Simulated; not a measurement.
CrSiTe3:

```
Te Cr Si
1.0
     3.41526    1.97180    7.25768
    -3.41526    1.97180    7.25768
     0.00000   -3.94360    7.25768
Te Cr Si
6 2 2
Direct
  0.43975 0.07765 0.72118
  0.07765 0.72118 0.43975
  0.72118 0.43975 0.07765
  0.27882 0.56025 0.92235
  0.92235 0.27882 0.56025
  0.56025 0.92235 0.27882
  0.66619 0.66619 0.66619
  0.33381 0.33381 0.33381
  0.05220 0.05220 0.05220
  0.94780 0.94780 0.94780
```

The cell is a database's computed one.

Base run:

| Item | Value |
| --- | --- |
| Program | unnamed code |
| Functional | PBEsol |
| Potentials or basis | built-in PAW |
| Cutoff | 420 eV (not typed: the program's choice for these potentials) |
| k mesh | 4 × 4 × 4 |
| Occupations | fermi-dirac, width 0.05 eV |
| Spin | collinear spin, ferromagnetic start |
| Starting moments | [0.0, 0.0, 0.0, 0.0, 0.0, 0.0, 1.5, 1.5, 0.0, 0.0] μB |
| Fixed moment | 3 μB |

Its results: pressure -3.8 GPa; site moments Te -0.09; Cr +1.99; Si -0.02 μB; largest force 0.566 eV/Å.

**Question.** After a change of settings the same cell gave: pressure -2.9 GPa; site moments Te -0.09; Cr +2.67; Si -0.01 μB; largest force 0.500 eV/Å. Which change was it?
A. fixed moment from 3 μB to 4.5 μB; moments at the start from [0.0, 0.0, 0.0, 0.0, 0.0, 0.0, 1.5, 1.5, to [0.0, 0.0, 0.0, 0.0, 0.0, 0.0, 2.25, 2.2
B. fixed moment from 3 μB to 12 μB; moments at the start from [0.0, 0.0, 0.0, 0.0, 0.0, 0.0, 1.5, 1.5, to [0.0, 0.0, 0.0, 0.0, 0.0, 0.0, 6.0, 6.0,
C. fixed moment from 3 μB to 1.5 μB; moments at the start from [0.0, 0.0, 0.0, 0.0, 0.0, 0.0, 1.5, 1.5, to [0.0, 0.0, 0.0, 0.0, 0.0, 0.0, 0.75, 0.7
D. fixed moment from 3 μB to 7.5 μB; moments at the start from [0.0, 0.0, 0.0, 0.0, 0.0, 0.0, 1.5, 1.5, to [0.0, 0.0, 0.0, 0.0, 0.0, 0.0, 3.75, 3.7

**Answer.** A.

Caveats: the total moment is fixed, so each spin has its own Fermi level; only a ferromagnetic start was run, and an antiferromagnetic order may lie lower in energy; the PAW data sets come from PBE, with cores solved anew for the run's functional, which leaves a small shift of forces and pressure; the thresholds are loose for stress.

Timing: 7 timed runs behind this (PBEsol single point; inputs of 10 atoms) took 16 to 22 s of wall time each (median 20 s), on 4 threads of Arm Neoverse V1. Launch command: `dft run input.yaml --threads 4 --pin off --max-ram 11264MiB --backend cpu --events-out ev --progress --plain --runs-dir out`. The hosts were shared with other jobs. The program was a development build.
